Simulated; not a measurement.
# Trial inputs on LiAu

All trials start from this input:

```yaml
crystal:
  lattice:
    - [3.08394824, 0.0, 0.0]
    - [0.0, 3.08394824, 0.0]
    - [0.0, 0.0, 3.08394824]
  atoms:
    - { symbol: Li, position: [0.0, 0.0, 0.0] }
    - { symbol: Au, position: [0.5, 0.5, 0.5] }
basis:
  ecutwfc: 420
kpoints:
  mp_grid: { grid: [6, 6, 6] }
hamiltonian:
  xc: pbe
scf:
  occupations: { method: gaussian, width: 0.1 }
output:
  forces: true
  stress: true
  eigenvalues: true
```

Command:

```bash
dft run input.yaml --threads 1 --pin off --max-ram 1331MiB --backend cpu --events-out ev --progress --plain --runs-dir out
```

The run converges in 6 SCF iterations on 20 irreducible k-points: pressure 3.88 GPa, no gap.

The inputs are trials, many of them unsound on purpose. Their numbers show the effect of the settings and aren't properties of the material. Each trial's input is given as a difference from the reference's; energies are extrapolated to zero smearing where there is one, and pressure is positive in compression. Charged cells sit in a uniform background, and their pressures hang on that convention.

Trial 1:

```diff
 kpoints:
-  mp_grid: { grid: [6, 6, 6] }
+  mp_grid: { grid: [4, 4, 4], shift: [0.5, 0.5, 0.5] }
```

The run converges in 6 SCF iterations on 4 irreducible k-points: energy 137 meV per atom below the reference, pressure 0.65 GPa, gap on the sampled k-points 1.62 eV (the reference is a metal, so it comes from the sampling or the changed settings).

Trial 2:

```diff
 basis:
-  ecutwfc: 420
+  ecutwfc: "19 Ry"
 hamiltonian:
-  xc: pbe
+  xc: r2scan
```

The run converges in 6 SCF iterations on 20 irreducible k-points: pressure 1.72 GPa (unreliable at so low a cutoff), no gap. It warns that the cutoff lies under the recommended one, 500 eV for these potentials.

Trial 3:

```diff
 crystal:
   atoms:
-    - { symbol: Au, position: [0.5, 0.5, 0.5] }
+    - { symbol: Au, position: [0.5, 0.5] }
+total_charge: -2
 basis:
-  ecutwfc: 420
+  ecutwfc: 170
+  precision: f64
 kpoints:
-  mp_grid: { grid: [6, 6, 6] }
+  mp_grid: { grid: [2, 6, 1] }
 hamiltonian:
-  xc: pbe
+  xc: lda
 scf:
-  occupations: { method: gaussian, width: 0.1 }
+  occupations: { method: fermi_dirac, width: 0.0065 }
+  max_iter: 100
+magnetization:
+  magnetic_field: [0, 0, 5]
```

The program refuses the input:

```text
Error: YAML parse error: error: line 8 column 21: invalid length 2, expected an array of length 3
```

Next try, with these keys changed back:

```diff
 crystal:
   atoms:
-    - { symbol: Au, position: [0.5, 0.5] }
+    - { symbol: Au, position: [0.5, 0.5, 0.5] }
```

The program refuses the input:

```text
Error: inconsistent input (magnetization.spin_polarized): false but per-atom `spin:`, `per_species`, `initial_magnetization`, `magnetic_field`, or `spin_locking` is set
```

Next try, with these keys changed back:

```diff
-magnetization:
-  magnetic_field: [0, 0, 5]
```

The run converges in 9 SCF iterations on 8 irreducible k-points: pressure -38.49 GPa (with the neutralising background of the charged cell) (unreliable at so low a cutoff), no gap. It warns that the cutoff lies under the recommended one, 420 eV for these potentials; that the mesh lowers the symmetry.

Trial 4 (origin moved):

```diff
 crystal:
   atoms:
-    - { symbol: Li, position: [0.0, 0.0, 0.0] }
-    - { symbol: Au, position: [0.5, 0.5, 0.5] }
+    - { symbol: Li, position: [0.696, 0.76, 0.205] }
+    - { symbol: Au, position: [1.196, 1.26, 0.705] }
 basis:
-  ecutwfc: 420
+  ecutwfc: "24 Ha"
 kpoints:
-  mp_grid: { grid: [6, 6, 6] }
+  mp_grid: { grid: [2, 2, 2] }
 hamiltonian:
+  hubbard: { sites: [{ species: Au, l: d, u: 3.1, j: 0.45 }] }
 scf:
-  occupations: { method: gaussian, width: 0.1 }
+  occupations: { method: fermi_dirac, width: 0.047 }
+  max_iter: 30
+  convergence: { dr2_threshold: "1e-10 eV" }
 output:
-  eigenvalues: true
+  eigenvalues: false
```

The run converges in 8 SCF iterations on 4 irreducible k-points: pressure 20.99 GPa. It warns that the count of filled bands differs between k-points. Under a U the state reached may not be the lowest.

Trial 5:

```diff
 hamiltonian:
-  xc: pbe
+  xc: revpbe
 scf:
+  mixing: { algorithm: broyden, beta: 0.22 }
+  max_iter: 70
```

The run converges in 6 SCF iterations on 20 irreducible k-points: pressure 6.15 GPa, no gap.

Trial 6:

```diff
 kpoints:
-  mp_grid: { grid: [6, 6, 6] }
+  mp_grid: { grid: [2, 2, 2] }
 scf:
+  max_iter: 100
```

The run converges in 6 SCF iterations on 4 irreducible k-points: energy 1.07 eV per atom above the reference, pressure 20.85 GPa, no gap.

Trial 7:

```diff
 output:
-  forces: true
-  stress: true
+  forces: false
+  stress: false
```

The run converges in 6 SCF iterations on 20 irreducible k-points: the reference's energy to 0.01 meV per atom, no gap.

Trial 8:

```diff
 basis:
+  ecutrho_ratio: 3
 scf:
+  mixing: { algorithm: anderson, beta: 0.059, preconditioner: none }
+  initial_density: { chi_scale: 0, normalization: atom }
+  max_iter: 99
```

The run converges in 11 SCF iterations on 20 irreducible k-points: energy 0.12 meV per atom below the reference, pressure 3.88 GPa, no gap. It warns that the density cutoff lies under the recommended one.

Trial 9:

```diff
 crystal:
   atoms:
-    - { symbol: Au, position: [0.5, 0.5, 0.5] }
+    - { symbol: Au, position: [0.5, 0.5, 0.5], spin: 3.0 }
 kpoints:
-  mp_grid: { grid: [6, 6, 6] }
+  mp_grid: { grid: [5, 4, 7] }
 scf:
+  lower_state_search: "off"
 output:
+  populations: true
+magnetization:
+  spin_polarized: true
```

The run converges in 15 SCF iterations on 36 irreducible k-points: energy 4.35 meV per atom above the reference, pressure 2.74 GPa, no gap, cell moment 0.00 μB. It warns that the starting moments were lost; that the mesh lowers the symmetry.

Trial 10:

```diff
-basis:
-  ecutwfc: 420
+basis: {}
 kpoints:
-  mp_grid: { grid: [6, 6, 6] }
+  mp_grid: { kspacing: 1.1 }
 hamiltonian:
-  xc: pbe
+  xc: pbesol
+  hubbard: { sites: [{ species: Au, l: d, u: 7.9, j: 0.57 }] }
 scf:
+  mixing: { algorithm: broyden, ndim: 6 }
+  initial_density: { chi_scale: 0, normalization: atom }
+  max_iter: 80
+  convergence: { dr2_threshold: "1e-6 eV" }
```

The run converges in 6 SCF iterations on 4 irreducible k-points: pressure 17.89 GPa, no gap. It warns that the count of filled bands differs between k-points; that the SCF threshold is loose for the forces; that the SCF threshold is loose for the stress.

Trial 11:

```diff
 crystal:
+  symmetry: { detect: true }
 basis:
-  ecutwfc: 420
+  ecutwfc: 230
 scf:
+  eigensolver: { kind: davidson, full_accuracy: true }
+  max_iter: 30
+  convergence: { dr2_threshold: "1e-4 eV" }
```

The run converges in 6 SCF iterations on 20 irreducible k-points: energy 1.49 eV per atom above the reference, pressure 3.74 GPa (unreliable at so low a cutoff), no gap. It warns that the cutoff lies under the recommended one, 420 eV for these potentials; that the SCF threshold is loose for the forces; that the SCF threshold is loose for the stress.

Trial 12:

```diff
 hamiltonian:
-  xc: pbe
+  xc: revpbe
+  dispersion: d3bjatm
 scf:
-  occupations: { method: gaussian, width: 0.1 }
+  occupations: { method: fixed }
+  n_extra_bands: 3
+  convergence: { dr2_threshold: "1e-10 eV" }
+  max_iter: 89
```

The run converges in 7 SCF iterations on 20 irreducible k-points: pressure 0.77 GPa, no gap. It warns that bands overlap at the filling; that the bands looked metallic on the way.

Wall times with 2 atoms in the input, where recorded: LDA single point, 1.4 s; PBE single point (7 runs), 1.1 to 8.7 s each; revPBE single point, 1.8 s; PBEsol+U single point, 2.5 s; revPBE+D3(BJ)+ATM single point, 2.5 s; r2SCAN single point, 2.6 s; PBE+U single point, 3.2 s. They ran on one thread (processor not recorded). The times give a sense of scale, and aren't a controlled comparison. The program was a development build.
